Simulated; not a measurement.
**CsI: where the heat goes in a short trajectory**

The calculation used DFT PBE, scalar-relativistic, plane waves, PAW. The runs took a 420 eV cutoff, a Γ-centred 1×1×1 mesh and Fermi–Dirac smearing (0.1 eV). The mesh is coarse. No spin polarisation.

16 atoms start on the lattice sites below (V = 792.4 Å³, 1.04 times the source cell's; static pressure 1.05 GPa, largest force component 0.00 eV/Å) with velocities drawn for 1200 K; Nosé–Hoover thermostat aiming at the same temperature, at which the real crystal may have melted, fixed cell, 100 steps of 3 fs.

```xyz
16
Lattice="0.0000 0.0000 9.2536 9.2536 0.0000 0.0000 0.0000 9.2536 0.0000" Properties=species:S:1:pos:R:3 pbc="T T T"
Cs    0.0000    0.0000    0.0000
Cs    0.0000    0.0000    4.6268
Cs    0.0000    4.6268    0.0000
Cs    0.0000    4.6268    4.6268
Cs    4.6268    0.0000    0.0000
Cs    4.6268    0.0000    4.6268
Cs    4.6268    4.6268    0.0000
Cs    4.6268    4.6268    4.6268
I     2.3134    2.3134    2.3134
I     2.3134    2.3134    6.9402
I     2.3134    6.9402    2.3134
I     2.3134    6.9402    6.9402
I     6.9402    2.3134    2.3134
I     6.9402    2.3134    6.9402
I     6.9402    6.9402    2.3134
I     6.9402    6.9402    6.9402
```

| t (fs) | T (K) | kinetic energy (meV/atom) | potential energy over the first frame (meV/atom) | P with the kinetic part (GPa) |
| --- | --- | --- | --- | --- |
| 0.0 | 1200 | 145.4 | 0.0 | 1.39 |
| 21.0 | 1162 | 140.8 | 4.7 | 1.43 |
| 42.0 | 1042 | 126.3 | 19.7 | 1.58 |
| 63.0 | 843 | 102.2 | 45.7 | 1.82 |
| 84.0 | 632 | 76.5 | 75.4 | 2.08 |
| 105.0 | 556 | 67.4 | 91.6 | 2.27 |
| 126.0 | 666 | 80.7 | 90.1 | 2.37 |
| 147.0 | 832 | 100.8 | 86.0 | 2.44 |
| 168.0 | 934 | 113.2 | 88.0 | 2.55 |
| 189.0 | 963 | 116.7 | 94.7 | 2.67 |
| 210.0 | 953 | 115.5 | 103.9 | 2.78 |
| 231.0 | 930 | 112.7 | 114.3 | 2.88 |
| 252.0 | 917 | 111.1 | 124.1 | 2.97 |
| 273.0 | 922 | 111.8 | 133.0 | 3.05 |
| 294.0 | 918 | 111.3 | 144.4 | 3.15 |

T counts 3N − 3 degrees of freedom. Means over every step of the second half, not only the rows shown: T = 930 K, kinetic energy 112.7 meV/atom, potential energy 112.3 meV/atom, P = 2.83 GPa.

Question: Does the potential energy follow equipartition for harmonic vibrations?

Answer: In a harmonic crystal each vibration holds as much potential as kinetic energy on average, here 112.7 meV/atom. The run has 112.3, a ratio of 1.00. That is near one, as for a crystal vibrating about its sites. So short a run gives a rough mean. T is still well under the temperature that the thermostat aims for.

Question: Split the rise of pressure into the kinetic part and the rest. Can a thermal Grüneisen parameter be estimated?

Answer: The program counts the kinetic part as N k_B T/V = 0.26 GPa. The pressure lies 1.78 GPa over the static one in all, so the forces add 1.52 GPa. For a harmonic mode with ω ∝ V^(−γ) and an amplitude that scales with the cell, the forces add (2γ − 2/3)U/V, which needs no equipartition; when U equals the kinetic energy K, this and the kinetic part 2K/(3V) sum to the Mie–Grüneisen γE_th/V. With U = N × 112.3 meV, γ = 1/3 + V ΔP_forces/(2U) = 2.43, for harmonic vibrations a mean over the modes weighted by their potential energy, for uniform scaling of the cell (in a layered or otherwise anisotropic crystal this differs from γ under hydrostatic pressure). Most solids fall between 1 and 3, and tetrahedral, framework and layered ones often lower; anharmonic motion and pressure swings in a cell of 16 atoms make this value uncertain by tenths or more. The mean pressure differs by 0.4 GPa between the two halves of this window, worth 0.5 in γ, so slow motion isn't averaged out and the value is a rough guess.

Wall-clock times with 16 atoms in the input: PBE single point, 1.3 s; PBE dynamics run, 68 s. They ran on 4 threads (processor not recorded). Launch command: `dft run input.yaml --threads 4 --pin off --max-ram 5120MiB --backend cpu --events-out ev --progress --plain --runs-dir out`. The times give a sense of scale, and aren't a controlled comparison. The program was a development build.
